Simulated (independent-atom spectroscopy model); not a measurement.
**Simulated characterisation of NaNbN₂**

Density 4.946 g/cm³ (from a DFT-relaxed cell); formula mass 144 g/mol; mass fractions Na 16.0 %, Nb 64.6 %, N 19.5 %.

**X-ray fluorescence.** Simulated primary fluorescence of a thick homogeneous sample (Sherman equation, xraylib cascade cross sections); no secondary enhancement or detector response. Only a fixed set of main lines is modelled (Kα, Kβ; from Sc Lℓ, Lη, Lα, Lβ1-4,6,15, Lγ1-3; from Gd Mα and Mβ, which are rough), and Siegbahn partners within 80 eV are merged at their weighted mean. Lines under 1 keV or 0.3 % are left out.

Conditions: 17.479 keV photons, incidence 60°, take-off 40° from the surface.

| energy (keV) | assignment | relative intensity | depth (μm) |
| --- | --- | --- | --- |
| 1.041 | Na Kα1,2 | 1.1 | 0.38 |
| 1.902 | Nb Lℓ | 2.8 | 1.2 |
| 1.996 | Nb Lη | 0.81 | 1.4 |
| 2.166 | Nb Lα1,2 | 100.0 | 1.7 |
| 2.257 | Nb Lβ1 | 35.8 | 1.9 |
| 2.312 | Nb Lβ6 | 0.75 | 2.0 |
| 2.329 | Nb Lβ3,4 | 24.9 | 2.1 |
| 2.367 | Nb Lβ2,15 | 3.0 | 2.2 |
| 2.462 | Nb Lγ1 | 0.41 | 0.89 |
| 2.664 | Nb Lγ2,3 | 1.5 | 0.81 |

The depth is the 1/e sampling depth of each line in this geometry.

**Photon attenuation.** Computed as the mass-weighted sum of elemental attenuation coefficients from the Elam tables.

```tsv
hν (keV)	μ/ρ (cm²/g)	half-value layer (mm)	photo (%)	coherent (%)	incoherent (%)
4.09	603.5	0.00232	99.5	0.5	0.0
11.1	41.41	0.0338	96.4	3.4	0.2
15	18.24	0.0768	94.1	5.3	0.6
50	4.372	0.321	93.1	3.9	3.0
100	0.7242	1.94	75.4	7.0	17.6
122.1	0.4618	3.03	65.6	7.7	26.7
150	0.3074	4.56	53.7	8.0	38.3
200	0.1945	7.21	36.4	7.4	56.2
223	0.1691	8.29	30.5	6.9	62.6
356	0.1090	12.9	12.5	4.4	83.1
```

**Photoelectron survey.** Simulated survey. Each area is atoms × Dirac-Hartree-Slater cross section × dipole angular factor (unpolarised light) × TPP-2M mean free path, with flat transmission and tabulated elemental binding energies, so there are no chemical shifts. The TPP-2M gap parameter is set to 0, which shortens the paths if the solid is an insulator. At this photon energy non-dipole terms are ignored and TPP-2M is extrapolated. Listed are full shells bound by more than 14 eV, with kinetic energy above 150 eV and area above 1 % of the strongest (a doublet is listed only if both partners pass the cuts on binding and kinetic energy, and then whole if its stronger partner passes 1 %); Auger lines and the 2s levels of N, O and F are left out, and shallow levels are bands in real solids.

Conditions: photon energy 9251.7 eV, 90° between source and analyser.

Peaks as binding energy (eV) (assignment, relative intensity): 30.8 (Nb 4p3/2, 2.4), 32.6 (Nb 4p1/2, 1.4), 56.4 (Nb 4s, 3.9), 63.5 (Na 2s, 1.1), 202.3 (Nb 3d5/2, 1.9), 205.0 (Nb 3d3/2, 1.4), 360.6 (Nb 3p3/2, 17.2), 376.1 (Nb 3p1/2, 9.7), 401.6 (N 1s, 5.3), 466.6 (Nb 3s, 22.6), 1070.8 (Na 1s, 17.1), 2371.0 (Nb 2p3/2, 92.7), 2465.0 (Nb 2p1/2, 51.9), 2698.0 (Nb 2s, 100.0).

**X-ray optical constants.** Calculated from Henke scattering factors for independent atoms, n = 1 − δ + iβ; rough below about 100 eV and near edges. The attenuation length counts photoabsorption alone, and no critical angle is given where β exceeds 0.3 δ.

```
hν (eV)          δ          β  attenuation length (μm)  critical angle (°)
  91.84  4.805e-02  1.991e-02                   0.0540                   –
    277  4.477e-03  3.666e-03                   0.0972                   –
    305  4.216e-03  3.221e-03                    0.100                   –
    371  3.363e-03  2.548e-03                    0.104                   –
    643  1.838e-03  7.942e-04                    0.193                   –
  676.8  1.689e-03  6.778e-04                    0.215                   –
 2293.2  1.446e-04  1.366e-05                     3.15               0.974
 2984.3  9.987e-05  2.230e-05                     1.48               0.810
   5300  3.380e-05  2.783e-06                     6.69               0.471
12398.4  6.060e-06  1.139e-07                     69.8               0.199
```

The total electron density is 1.37 per Å³.
